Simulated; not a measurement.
A run of the program is set up as follows.

The input input.yaml:

```yaml
crystal:
  lattice:
    - [1.990968, -2.15355, 0.0]
    - [1.990968, 2.15355, 0.0]
    - [0.0, 0.0, 5.155928]
  atoms:
    - { symbol: Cu, position: [0.5, 0.0, 0.0] }
    - { symbol: Cu, position: [0.0, 0.5, 0.5] }
    - { symbol: O, position: [0.5, 0.5, 0.25] }
    - { symbol: O, position: [0.5, 0.5, 0.75] }
hamiltonian:
  xc: pbe
  pseudopotentials: { kind: paw }
  hubbard: { sites: [{ species: Cu, l: d, u_eff: 6.0 }] }
kpoints:
  mp_grid: { grid: [9, 9, 5] }
scf:
  occupations: { method: fermi_dirac, width: 0.05 }
  n_extra_bands: 10
output:
  forces: true
  stress: true
  eigenvalues: true
  dos: { projected: true, de: 0.05, nscf_kmesh: { grid: [14, 14, 8] } }
```

Potentials or basis: built-in PAW.

Run with:

```console
$ dft run input.yaml --threads 2 --pin off --max-ram 5632MiB --backend cpu --events-out ev --progress --plain --runs-dir out
```

(1) Estimate the pressure.

(2) Predict the density of states at the Fermi level.

## Answers

(1) 4.7 GPa.

(2) 2.01 states/eV per cell.

Caveat: the pressure holds a Pulay correction of +0.7 GPa for the finite cutoff; the run has no spin polarisation; U without spin polarisation on a metal has little footing.

The run behind this (4 atoms in its input) needed 14 s (wall time) on 2 threads of Arm Neoverse V1, with a peak memory of 0.56 GiB. The host was shared, so the time is rough. The program was a development build.
